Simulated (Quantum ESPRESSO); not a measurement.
**SiRu in Quantum ESPRESSO: the effect of target pressure**

SiRu:

```
CELL_PARAMETERS angstrom
2.91612 0.00000 0.00000
0.00000 2.91612 0.00000
0.00000 0.00000 2.91612
ATOMIC_POSITIONS crystal
Ru 0.00000 0.00000 0.00000
Si 0.50000 0.50000 0.50000
```

The cell comes from a database or a generator and needn't be the stable form of this composition.

Alike in all runs:

* Program: Quantum ESPRESSO 7.5
* Task: relaxation of cell and atoms
* Functional: PBEsol
* Potentials or basis: SSSP 1.3 efficiency PBE
* Cutoff: 939 eV
* Density cutoff: 6884 eV
* k mesh: 9 × 9 × 9
* Occupations: fermi-dirac, width 0.05 eV
* Spin: no spin polarisation

Each run relaxes the cell or the atoms first.

```csv
target pressure,relaxed volume (Å³/atom)
0 GPa,12.33
2 GPa,12.24
5 GPa,12.12
10 GPa,11.93
20 GPa,?
30 GPa,11.28
```

Problem. What does the run with target pressure 20 GPa give?

Solution. Relaxed volume 11.58 Å³/atom.

Worked out: In Murnaghan's law V^(-B') rises as a straight line in P. The other rows fit best with B' = 3.6, V0 = 12.33 Å³/atom and B0 = 287 GPa, which gives 11.58 Å³/atom at 20 GPa, against the run's 11.58.

Caveats: the potentials were made for another functional, which shifts forces and pressure.

Cost: 6 timed runs behind this (PBEsol cell relaxation; inputs of 2 atoms) took 46 to 66 s of wall time each (median 55 s), on one thread of Arm Neoverse V2. Launch command: `OMP_NUM_THREADS=1 pw.x -in pw.in > pw.out`. The hosts were shared with other jobs.
